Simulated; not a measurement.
CaMg2As2 (started from an entry of an open crystallographic database), relaxed with r2SCAN: 7 runs in a PAW code, each a construction of maximally localised Wannier functions. Space group P-3m1 (No. 164), trigonal; a = 4.347 Å, c = 7.116 Å in the conventional setting, 23.29 Å³ an atom. Around Ca lie 6 As at 3.08 Å; around Mg lie 4 As at 2.64–2.73 Å; around As lie 4 Mg at 2.64–2.73 Å and 3 Ca at 3.08 Å. The values are computed, spin-unpolarised, and not measurements.

```
CELL_PARAMETERS angstrom
4.34723 0.00000 0.00000
-2.17362 3.76481 0.00000
0.00000 0.00000 7.11597
ATOMIC_POSITIONS crystal
Ca 0.00000 0.00000 0.00000
Mg 0.33333 0.66667 0.63383
Mg 0.66667 0.33333 0.36617
As 0.33333 0.66667 0.25072
As 0.66667 0.33333 0.74928
```

Windows count from the top of the filled bands; a dash means that no such window was set (without an outer window there is no disentanglement). Rows marked drawn have settings drawn at random (some not listed).

```
functional  SCF mesh       trial orbitals  functions   mesh    window (eV)  frozen (eV)  settings  Ω total (Å²)  Ω invariant (Å²)  largest spread (Å²)  least projectability  interpolation miss of the model's filled bands (eV, to the nearest computed level)
       PBE     6×6×4           As s, As p          8  6×6×4              –            –    chosen         19.33             16.61                 2.60                  0.87                                                                               0.069
       PBE     6×6×4                 As p          6  6×6×2              –            –    chosen         18.81             18.42                 3.16                  0.79                                                                               0.232
    r2SCAN     6×6×4           As s, As p          8  6×6×2              –            –    chosen         17.67             14.89                 2.35                  0.89                                                                               0.187
    r2SCAN     6×6×4                 As p          6  6×6×2              –            –    chosen         17.95             17.63                 3.01                  0.80                                                                               0.182
       PBE     6×6×4  As p (plain search)          6  6×6×2              –            –     drawn         18.81             18.42                 3.16                  0.79                                                                               0.232
       PBE     6×6×4                 As p          6  6×6×2  -8.6 to +10.9            –     drawn         11.46             11.34                 1.94                  0.81                                                                               1.138
```

Question: Estimate from these rows what the further settings give.
```json
{"functional": "PBE", "SCF mesh": "6×6×4", "trial orbitals": "As s, As p", "functions": "8", "mesh": "6×6×2", "window (eV)": "–", "frozen (eV)": "–", "settings": "chosen"}
```

Answer:
```tsv
functional	SCF mesh	trial orbitals	functions	mesh	window (eV)	frozen (eV)	settings	Ω total (Å²)	Ω invariant (Å²)	largest spread (Å²)	least projectability	interpolation miss of the model's filled bands (eV, to the nearest computed level)
PBE	6×6×4	As s, As p	8	6×6×2	–	–	chosen	18.53	15.72	2.48	0.87	0.237
```

For As s, As p with PBE the spread goes 18.53 Å² (6×6×2), 19.33 Å² (6×6×4): finite differences on a coarse mesh understate it.

Spin-orbit coupling is left out.

Timing: 7 timed runs behind this (inputs of 5 atoms) needed 6.1 to 17 s of wall time each (median 8 s), on 2 threads of AMD EPYC 7R13 (Zen 3). Launch command: `dft run input.yaml --threads 2 --pin off --max-ram 20275MiB --backend cpu --events-out ev --progress --plain --runs-dir out`. The hosts were shared with other jobs. The program was a development build.
